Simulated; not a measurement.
**Cr2O3: checking an input**

Cr2O3 is taken as a measured crystal structure (space group R-3c), 10 atoms in the cell. Sizeable forces remain on the atoms, so the positions aren't those of the computed minimum. The computed pressure is over 10 GPa in size, so the cell is far from the computed equilibrium volume. Source: COD entry 9016563; the sample's temperature and pressure aren't taken into account, and it need not be the stable phase.

The calculation used DFT, r2SCAN, PAW, plane waves, scalar-relativistic.

```yaml
crystal:
  lattice:
    - [2.41364904, 1.39352092, 4.42133]
    - [-2.41364904, 1.39352092, 4.42133]
    - [0.0, -2.78704185, 4.42133]
  atoms:
    - { symbol: Cr, position: [0.347, 0.347, 0.347], spin: 3.0 }
    - { symbol: Cr, position: [0.153, 0.153, 0.153], spin: 3.0 }
    - { symbol: Cr, position: [0.653, 0.653, 0.653], spin: 3.0 }
    - { symbol: Cr, position: [0.847, 0.847, 0.847], spin: 3.0 }
    - { symbol: O, position: [0.5605, 0.9395, 0.25] }
    - { symbol: O, position: [0.25, 0.5605, 0.9395] }
    - { symbol: O, position: [0.9395, 0.25, 0.5605] }
    - { symbol: O, position: [0.4395, 0.0605, 0.75] }
    - { symbol: O, position: [0.75, 0.4395, 0.0605] }
    - { symbol: O, position: [0.0605, 0.75, 0.4395] }
magnetization:
  spin_polarized: true
hamiltonian:
  xc: r2scan
  pseudopotentials: { kind: paw }
basis:
  ecutwfc: 500
kpoints:
  mp_grid: { grid: [4, 4, 4] }
scf:
  occupations: { method: fermi_dirac, width: 0.03 }
  lower_state_search: "off"
  n_extra_bands: 0
  max_iter: 60
output:
  forces: true
  stress: true
```

A semilocal functional without U tends to delocalise d and f electrons, and can give a metal where the real compound is an insulator. Gaps of semilocal functionals run low against measured ones. Only one magnetic start was run, with no search, so the state need not be the lowest.

Command:
```sh
dft run input.yaml --threads 2 --pin off --max-ram 5120MiB --backend cpu --events-out ev --progress --plain --runs-dir out
```

Machine: 2 threads of Arm Neoverse V2, with other jobs on the host.

Question: Does the program run this input?

Answer: No, it refuses it: inconsistent input (scf.n_extra_bands): n_bands = 46 cannot host the net starting moment |Σ_I m_I| = 12.0000 μB: with N_el = 92 the majority spin channel must hold (N_el + |M|)/2 = 52.0000 electrons at no more than one per band — at least 52 bands (46 bands cap the reachable moment at 2·n_bands − N_el = 0.0000 μB) [...]

Question: What has to change?

Answer: The setting at fault is “0 bands beyond the filled ones”: with Fermi–Dirac smearing of 0.03 eV and the automatic number of bands the same cell converges in 14 iterations, ferromagnetic, site moments Cr1 2.38, Cr2 2.38, Cr3 2.38, Cr4 2.38 μB, total 12.00 μB per cell, a gap of 1.40 eV on the k-mesh.
